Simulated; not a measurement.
# SnTe (Fm-3m): notebook

One crystal, SnTe, is run at these levels: rPW86-PBE+rVV10, exchange-only PBE; tasks: relaxation of cell and atoms.

Everything below comes from runs of the program. Logs are shortened: lines on timing, memory, paths and dates and some standing lists are left out, and cuts for length are marked.

**1. The structure**

It takes space group Fm-3m (No. 225, cubic). Conventional cell: a = 6.302 Å, b = 6.302 Å, c = 6.302 Å, α = 90.00°, β = 90.00°, γ = 90.00°. Te (site symmetry m-3m) has 6 Sn at 3.15 Å as nearest neighbours. Sn (site symmetry m-3m) has 6 Te at 3.15 Å as nearest neighbours.

**2. Relaxation of cell and atoms, rPW86-PBE+rVV10**

File input.yaml:

```yaml
crystal:
  lattice:
    - [0.0, 3.15085, 3.15085]
    - [3.15085, 0.0, 3.15085]
    - [3.15085, 3.15085, 0.0]
  atoms:
    - { symbol: Te, position: [0.5, 0.5, 0.5] }
    - { symbol: Sn, position: [0.0, 0.0, 0.0] }
hamiltonian:
  xc: { exchange: rpw86, correlation: pbe }
  pseudopotentials: { kind: paw }
  dispersion: rvv10
kpoints:
  mp_grid: { grid: [7, 7, 7] }
scf:
  occupations: { method: fermi_dirac, width: 0.05 }
output:
  forces: true
  stress: true
relax:
  f_tol: 0.01
  max_steps: 40
  cell: { stress_tol: 0.05 }
```

Potentials or basis: built-in PAW.

Started as:

```
> dft run input.yaml --threads 2 --pin off --max-ram 5120MiB --backend cpu --events-out ev --progress --plain --runs-dir out
```

What it wrote:

```text
Warning: RAYON_NUM_THREADS=2 ignored (pool sized by the plan → 2); use --threads N
Engine: dft, aarch64-unknown-linux-gnu
Pseudopotentials: kind: paw
Pseudopotential: Te, paw, valence charge 16, recommended cutoff 420 eV (normal), Te.paw
Pseudopotential: Sn, paw, valence charge 14, recommended cutoff 420 eV (normal), Sn.paw
Functional definition: unnamed
  exchange = rpw86_x
  correlation = pbe_c + rvv10(6.3, 0.0093)
Crystal: 2 atoms, lattice volume = 62.562 Å³
Basis set: ecut = 420 eV, 1243 PW (Γ), exchange–correlation on 72×72×72 points (8 copies of the dense FFT grid, shifted against one another)
Bands: 19, of which v1, the nominal top of the filled ones, is band 15 counted from 1 (14 counted from 0)
Symmetry: 48 space group operations
Space group: Fm-3m (ITA 225), of the structure as read, at distance tolerance 4.0e-5 Å
k-points: 20 of 343
Non-local potential: Te, projectors of the file, l = 0: 2, l = 1: 2, l = 2: 2, l = 3: 2
Non-local potential: Sn, projectors of the file, l = 0: 2, l = 1: 2, l = 2: 2, l = 3: 2
PAW form: soft (Blöchl's): semilocal exchange-correlation on the pseudo side does not see the compensation charge
rVV10 density: all electrons in the spheres
PAW frozen core: Te, regenerated for the run's functional, and the local potential with it (the file was generated under x = pbe(κ = 0.804, μ = 0.2195149727645171), c = pbe(β = 0.06672455060314922))
PAW frozen core: Sn, regenerated for the run's functional, and the local potential with it (the file was generated under x = pbe(κ = 0.804, μ = 0.2195149727645171), c = pbe(β = 0.06672455060314922))
PAW one-centre angular grid: Te, 590 points (default); XC on 96 Gauss nodes
PAW one-centre angular grid: Sn, 590 points (default); XC on 96 Gauss nodes
Initial density: superposition of atomic densities (neutral atoms: chi_scale 0, normalization atom), corrected by the library's trained network
Initial wavefunctions: pseudopotential atomic-orbital guess
Functional: x = rpw86, c = pbe(β = 0.06672455060314922) + rvv10(b = 6.3, C = 0.0093)
SCF iter   1: F=—  HF=-13095.777660 eV  |F-HF|=—  |Δ(HF+E_count)|=         —  Δρ=3.41e-3  dr2=3.52e-3  ethr=1.77e-3  ⟨swp⟩=6.1  Hψ=1982  notcnv=0
preconditioner: auto → none  [insulator: Δε(μ)=0.659 eV  Ē_g=8.662 eV  σ=0.050 eV  W_gap=1.00  n_scr=14 (ndim 8)  ℏωp=14.8 eV  f_vac=0.009  D(μ)=0.00/eV (n_scr^D=0)  ε∞_Penn≈3.9]
SCF iter   2: F=—  HF=-13095.774327 eV  |F-HF|=—  |Δ(HF+E_count)|=   3.33e-3  Δρ=1.33e-3  dr2=5.78e-4  ethr=1.17e-5  ⟨swp⟩=2.2  Hψ=748  notcnv=0
SCF iter   3: F=—  HF=-13095.774258 eV  |F-HF|=—  |Δ(HF+E_count)|=   6.92e-5  Δρ=1.67e-4  dr2=1.67e-5  ethr=1.93e-6  ⟨swp⟩=2.1  Hψ=650  notcnv=0
SCF iter   4: F=—  HF=-13095.774261 eV  |F-HF|=—  |Δ(HF+E_count)|=   3.36e-6  Δρ=1.07e-4  dr2=7.09e-6  ethr=5.58e-8  ⟨swp⟩=2.0  Hψ=681  notcnv=0
SCF iter   5: F=—  HF=-13095.774256 eV  |F-HF|=—  |Δ(HF+E_count)|=   5.26e-6  Δρ=2.67e-5  dr2=3.96e-7  ethr=2.36e-8  ⟨swp⟩=2.0  Hψ=680  notcnv=0
SCF iter   6: F=-13095.774255 eV  HF=-13095.774255 eV  |F-HF|=3.29e-9  |Δ(HF+E_count)|=   2.78e-7  Δρ=2.54e-6  dr2=3.39e-9  ethr=3.33e-10  ⟨swp⟩=5.5  Hψ=1486  notcnv=0
SCF 1 converged in 6 iterations: F = -13095.774255 eV  dr2 = 3.39e-9
relax step   1: F+E_penalty+E_count = -13095.77425548 eV  Δ(F+E_penalty+E_count) = +0.000e0 eV  max|allowed force component| = 2.120e-29 eV/Å  Δτ_max = 0.0000 Å  P = +3.624 GPa  Ω = 62.562 Å³  (6 SCF iters, dr2 threshold 1.00e-7 eV, accepted)
Crystal: 2 atoms, lattice volume = 69.407 Å³
[... 37 lines left out ...]
Initial wavefunctions: pseudopotential atomic-orbital guess (no wavefunctions were taken with the density)
iter 1 solved again at ethr=1.72e-7 eV; its pass at ethr=3.10e-3 eV (dr2=5.16e-5 eV) is discarded
SCF iter   1: F=—  HF=-13095.826425 eV  |F-HF|=—  |Δ(HF+E_count)|=         —  Δρ=1.41e-4  dr2=7.61e-7  ethr=1.72e-7  ⟨swp⟩=3.3  Hψ=3040  notcnv=0
SCF iter   2: F=—  HF=-13095.826467 eV  |F-HF|=—  |Δ(HF+E_count)|=   4.17e-5  Δρ=6.95e-5  dr2=1.96e-7  ethr=2.54e-9  ⟨swp⟩=2.0  Hψ=680  notcnv=0
SCF iter   3: F=—  HF=-13095.826481 eV  |F-HF|=—  |Δ(HF+E_count)|=   1.45e-5  Δρ=1.56e-5  dr2=7.31e-8  ethr=6.53e-10  ⟨swp⟩=2.0  Hψ=480  notcnv=0
SCF iter   4: F=—  HF=-13095.826482 eV  |F-HF|=—  |Δ(HF+E_count)|=   5.47e-7  Δρ=5.43e-6  dr2=2.95e-9  ethr=2.44e-10  ⟨swp⟩=2.2  Hψ=530  notcnv=0
SCF iter   5: F=—  HF=-13095.826482 eV  |F-HF|=—  |Δ(HF+E_count)|=   8.51e-8  Δρ=8.73e-7  dr2=1.59e-10  ethr=9.82e-12  ⟨swp⟩=2.0  Hψ=582  notcnv=0
SCF iter   6: F=-13095.826482 eV  HF=-13095.826482 eV  |F-HF|=2.73e-11  |Δ(HF+E_count)|=   1.13e-9  Δρ=1.25e-7  dr2=4.26e-12  ethr=1.00e-12  ⟨swp⟩=6.7  Hψ=1687  notcnv=0
SCF 5 converged in 6 iterations: F = -13095.826482 eV  dr2 = 4.26e-12
relax step   5: F+E_penalty+E_count = -13095.82648181 eV  Δ(F+E_penalty+E_count) = -1.018e-3 eV  max|allowed force component| = 3.602e-29 eV/Å  Δτ_max = 0.0000 Å  P = +0.002 GPa  Ω = 67.494 Å³  stress off target by 1.55e-3 GPa  SCF on the basis re-selected at this cell (its energy is not comparable with the rows above)  (6 SCF iters)
basis re-selected at this cell: Δ(F+E_penalty+E_count) = -1.018e-3 eV, ΔP = -0.005 GPa vs the last step (what re-selecting the basis moved, of the pressure what is left beyond the Pulay correction that the steps carried, after the strain that the cell walked since its last selection, with what the two solves' SCF thresholds leave and, on support functions, any second-order correction that the steps lacked; it is no measure of the basis error at this ecutwfc). This SCF's stress stands 1.55e-3 GPa from its target on what of the cell is left free (relax.cell.stress_tol is 5.00e-2 GPa) and its largest allowed force component is 3.60e-29 eV/Å (relax.f_tol is 1.00e-2 eV/Å): within both
SCF converged after 6 iterations
Free energy (F): -13095.826482 eV
Harris-Foulkes:  -13095.826482 eV  (|F-HF|=2.73e-11)
Internal energy: -13095.826427 eV  (E = F + TS)
E sigma→0 (E₀):  -13095.826455 eV
Entropy (-TS):   -0.000055 eV (-0.027 meV/atom)
Fermi energy:    8.623521 eV
--- Per-component energies (eV) ---
  E_band       = -378.871397
  E_kinetic    = 365.480132
  E_local      = -2261.338705  (includes V_loc(G=0)·N_el)
  E_nonlocal   = -350.782722
  E_hartree    = 1396.651694
  E_xc         = -501.996132
  E_vxc        = -198.392725  (∫ρ·V_xc dr)
  E_paw        = -8890.989882  (= ΣΔE_a)
  E_vpaw       = -727.140712  (= ΣTr[D̂ρ^β])
  E_aug_tail   = -0.000086  (compensation charges beyond the density's cutoff)
  E_ewald      = -2852.433924
  E_core_change = -0.416803  (= ΣΔE_core)
  E_smearing   = -0.000055  (= −TS)
  E_closure    = -0.000000  (closes the sum)
  Σ components = -13095.826482   (vs F -13095.826482, Δ=0.00e0)
--- Forces (eV/Å), atoms counted from 1 ---
  atom   1  Te     0.00000000    -0.00000000    -0.00000000
  atom   2  Sn    -0.00000000    -0.00000000     0.00000000
  max |Σ_I F_I| component: 6.26e-29 eV/Å
--- Stress (GPa, compression-positive) ---
        0.001554      -0.000000      -0.000000
       -0.000000       0.001554       0.000000
       -0.000000      -0.000000       0.001554
  P = ⅓ Tr σ = 0.0016 GPa (0.016 kbar)
--- Relaxed structure (4 steps of the walk, 4 accepted, 1 SCFs on fresh bases) ---
  F+E_penalty+E_count = -13095.82648181 eV   max|allowed force component| = 3.602e-29 eV/Å   (the final SCF, on the basis selected at the relaxed cell)
  cell:  # Å, volume = 67.4936 Å³
    - [1.4267041692107651e-33, 3.2315496401136747, 3.2315496401136747]
    - [3.2315496401136747, -1.070028126908074e-33, 3.2315496401136747]
    - [3.2315496401136747, 3.2315496401136747, -9.171669659212062e-34]
  atoms:
    - { symbol: Te, position: [0.49999999999999994, 0.49999999999999994, 0.49999999999999994] }
    - { symbol: Sn, position: [1.082406634157086e-35, -1.4007615265545163e-35, -8.913936987205561e-36] }
```

It took 14 s on 2 threads of Arm Neoverse N1, shared host; peak memory 0.37 GiB.

What came out:

| Property | Result |
| --- | --- |
| Free energy | -13095.8265 eV |
| Relaxed volume | 33.75 Å³/atom |
| Relaxed cell | a = 4.570 Å, b = 4.570 Å, c = 4.570 Å, α = 60.00°, β = 60.00°, γ = 60.00° |
| Space group after relaxing (to 0.05 Å) | Fm-3m (No. 225) |
| Energy gained by relaxing | 26.1 meV/atom |
| Ionic steps | 5 |
| Pressure after relaxing | 0.0 GPa |

The path:
| step | energy change (eV) | largest force (eV/Å) | volume (Å³) |
| --- | --- | --- | --- |
| 1 | 0.0000 | 0.0000 | 62.56 |
| 2 | -0.0444 | 0.0000 | 69.41 |
| 3 | -0.0511 | 0.0000 | 67.73 |
| 4 | -0.0512 | 0.0000 | 67.49 |
| 5 | -0.0522 | 0.0000 | 67.49 |

Final structure:
```
Te Sn
1.0
     0.00000    3.23155    3.23155
     3.23155    0.00000    3.23155
     3.23155    3.23155    0.00000
Te Sn
1 1
Direct
  0.50000 0.50000 0.50000
  0.00000 0.00000 0.00000
```

Caveat: this odd mesh misses L, where the gap lies, so gap, dielectric constants and Born charges aren't listed; the plane-wave basis is chosen anew once the cell has moved, so the energies of steps on either side of that aren't comparable; the PAW data sets come from PBE, with cores solved anew for the run's functional, which leaves a small shift of forces and pressure.

**3. Relaxation of cell and atoms, exchange-only PBE**

input.yaml, as its differences from that of step 2:

```diff
@@ -9,5 +9,4 @@
 hamiltonian:
-  xc: { exchange: rpw86, correlation: pbe }
+  xc: { exchange: pbe, correlation: none }
   pseudopotentials: { kind: paw }
-  dispersion: rvv10
 kpoints:
@@ -19,2 +18,6 @@
   stress: true
+  write_density: true
+  write_potential: true
+  elf: true
+  volumetric_format: npy
 relax:
```

Potentials or basis: built-in PAW.

Started as:

```
> dft run input.yaml --threads 2 --pin off --max-ram 5120MiB --backend cpu --events-out ev --progress --plain --runs-dir out
```

Wall time 9.9 s (2 threads of Arm Neoverse N1, shared host); peak memory 0.35 GiB.

Results (log left out):

```
Free energy                            : -12855.2422 eV
Relaxed volume                         : 40.80 Å³/atom
Relaxed cell                           : a = 4.869 Å, b = 4.869 Å, c = 4.869 Å, α = 60.00°, β = 60.00°, γ = 60.00°
Space group after relaxing (to 0.05 Å) : Fm-3m (No. 225)
Energy gained by relaxing              : 265.0 meV/atom
Ionic steps                            : 6
Pressure after relaxing                : 0.0 GPa
```

The path:
```tsv
step	energy change (eV)	largest force (eV/Å)	volume (Å³)
1	0.0000	0.0000	62.56
2	-0.4259	0.0000	72.17
3	-0.5174	0.0000	78.44
4	-0.5270	0.0000	81.10
5	-0.5271	0.0000	81.60
6	-0.5301	0.0000	81.60
```

Final structure:
```
CELL_PARAMETERS angstrom
0.00000 3.44262 3.44262
3.44262 0.00000 3.44262
3.44262 3.44262 0.00000
ATOMIC_POSITIONS crystal
Te 0.50000 0.50000 0.50000
Sn 0.00000 0.00000 0.00000
```

Levels at points of the mesh, in eV from the Fermi level:
```tsv
k point	band 11	band 12	band 13	band 14	band 15	band 16	band 17	band 18	band 19
(0.00, 0.00, 0.00)	-11.10	-5.57	-1.45	-1.45	-1.45	2.73	2.73	2.73	5.40
```

Caveat: the volume moved by over 15 %; this odd mesh misses L, where the gap lies, so gap, dielectric constants and Born charges aren't listed; the plane-wave basis is chosen anew once the cell has moved, so the energies of steps on either side of that aren't comparable; the volume moved by +30 % from the deposited cell, more than functionals usually miss; the PAW data sets come from PBE, with cores solved anew for the run's functional, which leaves a small shift of forces and pressure. Spin-orbit coupling is left out, which matters for the levels of Te.
